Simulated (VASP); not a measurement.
The system is GeSe2.

```
Ge Se
1.0
    -2.96832    2.96832    4.78565
     2.96832   -2.96832    4.78565
     2.96832    2.96832   -4.78565
Ge Se
2 4
Direct
  0.75000 0.25000 0.50000
  0.00000 0.00000 0.00000
  0.63704 0.62500 0.51204
  0.37500 0.88704 0.01204
  0.87500 0.36296 0.98796
  0.11296 0.12500 0.48796
```

The cell comes from a database or a generator and needn't be the stable form of this composition.

```yaml
Program: VASP 6.6.1
Task: relaxation of cell and atoms
Functional: PBE
Potentials_or_basis: VASP PAW PBE potentials, release 64 (Ge_d, Se)
Cutoff: 600 eV
k_mesh: 6 × 6 × 6
Occupations: gaussian, width 0.02 eV
Spin: no spin polarisation
```

At the start: pressure 2.2 GPa; volume 28.11 Å³/atom.

Problem. How do energy, volume and symmetry change on relaxing?

Solution. Over 23 steps the energy falls by 7.7 meV/atom and the volume is 29.61 Å³/atom (+5.3 %); space group I-42d (No. 122, to 0.05 Å).

Step by step:
| step | energy change (eV) | largest force (eV/Å) | pressure (GPa) | volume (Å³) |
| --- | --- | --- | --- | --- |
| 1 | 0.0000 | 0.3080 | 2.18 | 168.66 |
| 2 | -0.0233 | 0.2910 | -1.20 | 178.16 |
| 3 | -0.0419 | 0.0608 | 0.04 | 174.23 |
| 4 | -0.0418 | 0.0543 | 0.13 | 174.11 |
| 5 | -0.0427 | 0.0464 | 0.09 | 174.48 |
| 6 | -0.0445 | 0.0227 | 0.06 | 175.58 |
| 7 | -0.0442 | 0.0230 | -0.01 | 177.78 |
| 8 | -0.0450 | 0.0035 | 0.04 | 176.48 |
| 9 | -0.0451 | 0.0228 | -0.06 | 176.87 |
| 10 | -0.0451 | 0.0245 | -0.09 | 176.91 |
| 11 | -0.0452 | 0.0245 | -0.07 | 176.94 |
| 12 | -0.0453 | 0.0246 | -0.07 | 176.97 |
| 13 | -0.0454 | 0.0247 | -0.08 | 177.03 |
| 14 | -0.0457 | 0.0261 | -0.04 | 177.16 |
| 15 | -0.0459 | 0.0269 | -0.08 | 177.41 |
| 16 | -0.0460 | 0.0278 | -0.05 | 177.52 |
| 17 | -0.0460 | 0.0285 | -0.09 | 177.74 |
| 18 | -0.0460 | 0.0156 | 0.13 | 177.26 |
| 19 | -0.0461 | 0.0065 | 0.02 | 177.50 |
| 20 | -0.0461 | 0.0060 | 0.02 | 177.50 |
| 21 | -0.0462 | 0.0052 | -0.01 | 177.59 |
| 22 | -0.0462 | 0.0049 | -0.02 | 177.60 |
| 23 | -0.0462 | 0.0047 | 0.00 | 177.63 |

Final structure:
```
CELL_PARAMETERS angstrom
-3.03647 3.03647 4.81643
3.03647 -3.03647 4.81643
3.03647 3.03647 -4.81643
ATOMIC_POSITIONS crystal
Ge 0.75000 0.25000 0.50000
Ge 0.00000 0.00000 0.00000
Se 0.64110 0.62500 0.51610
Se 0.37500 0.89110 0.01610
Se 0.87500 0.35890 0.98390
Se 0.10890 0.12500 0.48390
```

Timing: the PBE cell relaxation behind this (6 atoms in its input) took 28 min of wall time on one MPI rank of Intel Xeon 6975P-C (Granite Rapids). Command: `mpirun -np 1 vasp_std > vasp.out`. The host was shared, so the time is rough.
